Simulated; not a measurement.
## Energy ranking of Si₃Mo₅ structures

Computed with DFT PBE, scalar-relativistic, plane waves, PAW. Settings: cutoff 420 eV, Γ-centred meshes no coarser than 0.19 Å⁻¹ for metals and 0.3 Å⁻¹ for insulators (2π included), Gaussian smearing.

These are static lattice energies at zero pressure. Only the structures computed here compete, so a lower one can exist. The k mesh leaves about 4 meV/atom of noise in metals. No run is spin-polarised.

| # | started from | space group | atoms | V (Å³/atom) | ΔE (meV/atom) | gap on mesh (eV) |
| --- | --- | --- | --- | --- | --- | --- |
| 1 | database cell | I4/mcm (No. 140) | 16 | 14.4 | 0 | 0.00 |
| 2 | database cell | P6_3/mcm (No. 193) | 16 | 14.6 | 91 | 0.00 |

The lowest structure: Space group I4/mcm (No. 140), tetragonal, a = 9.682 Å, c = 4.919 Å. Si on Wyckoff site a (2 atoms of the primitive cell) is coordinated by 2 Si at 2.46 Å and 8 Mo at 2.60 Å; around Si on Wyckoff site h (4 atoms of the primitive cell) lie 6 Mo at 2.54–2.60 Å and 4 Mo at 2.81 Å; around Mo on Wyckoff site b (2 atoms of the primitive cell) lie 2 Mo at 2.46 Å, 4 Si at 2.60 Å and 8 Mo at 3.03 Å; Mo on Wyckoff site k (8 atoms of the primitive cell) is coordinated by 4 Si at 2.54–2.60 Å, 9 Mo at 2.73–3.24 Å and 2 Si at 2.81 Å. Its energy against the elements is -0.40 eV/atom. Formation energies are uncorrected and refer to the lowest elemental structures computed at the same level.

```
Si Mo
1.0
    -4.84106    4.84106    2.45963
     4.84106   -4.84106    2.45963
     4.84106    4.84106   -2.45963
Si Mo
6 10
Direct
  0.75000 0.75000 0.00000
  0.25000 0.25000 0.00000
  0.16727 0.66727 0.83454
  0.66727 0.83273 0.50000
  0.83273 0.33273 0.16546
  0.33273 0.16727 0.50000
  0.25000 0.75000 0.50000
  0.75000 0.25000 0.50000
  0.72416 0.57673 0.30089
  0.57673 0.27584 0.85258
  0.27584 0.42327 0.69911
  0.42327 0.72416 0.14742
  0.77584 0.07673 0.85258
  0.92327 0.77584 0.69911
  0.22416 0.92327 0.14742
  0.07673 0.22416 0.30089
```

The second: Space group P6_3/mcm (No. 193), hexagonal, a = 7.298 Å, c = 5.065 Å. Si has 9 Mo at 2.51–2.77 Å and 2 Si at 2.97 Å; Mo on Wyckoff site d (4 atoms of the primitive cell) is coordinated by 2 Mo at 2.53 Å, 6 Si at 2.58 Å and 6 Mo at 3.11 Å; around Mo on Wyckoff site g (6 atoms of the primitive cell) lie 2 Si at 2.51 Å, 3 Si at 2.67–2.77 Å and 10 Mo at 3.03–3.11 Å.

Time and hardware: 6 of the runs behind this took 1.4 s to 3.6 min of wall time each (median 6 s), on 1 to 4 threads of Arm Neoverse N1 or Intel Xeon 6975P-C (Granite Rapids), where recorded. Launch command of the longest: `dft run input.yaml --threads 1 --pin off --max-ram 2560MiB --backend cpu --events-out ev --progress --plain --runs-dir out`. Some hosts were shared, so the times are rough. The program was a development build.
